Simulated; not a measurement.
Crystal: SiTe2.

```
Te Si
1.0
     3.80047    0.00000    0.00000
    -1.90024    3.29130    0.00000
     0.00000    0.00000    7.07909
Te Si
2 1
Cartesian
  1.9002 1.0971 1.6041
  0.0000 2.1942 5.4750
  0.0000 0.0000 0.0000
```

The cell comes from a database or a generator and needn't be the stable form of this composition.

Base run:

* Program: an electronic-structure code
* Functional: PBEsol
* Potentials or basis: all-electron LAPW, scalar-relativistic
* Cutoff: 183 eV (chosen from the basis error)
* Basis error allowed: 0.002 eV/atom
* k mesh: 8 × 8 × 4
* Occupations: fermi-dirac, width 0.05 eV
* Spin: no spin polarisation

Its results: pressure -1.5 GPa.

Problem. The run is repeated on the same cell with these changes: functional from PBEsol to LDA. What comes out?

Solution. Pressure -2.5 GPa.

LDA binds more tightly than PBEsol, so the same cell stands under less pressure.

Caveats: this functional lacks dispersion, which binds the layers, so the pressure and a relaxed spacing across them are unreliable (some runs).

Wall times with 3 atoms in the input: LDA band structure, 9.9 s; PBEsol band structure, 10 s. They ran on 2 threads of Arm Neoverse V2. Each time covers all that its run computed. The hosts were shared, and the program was a development build.
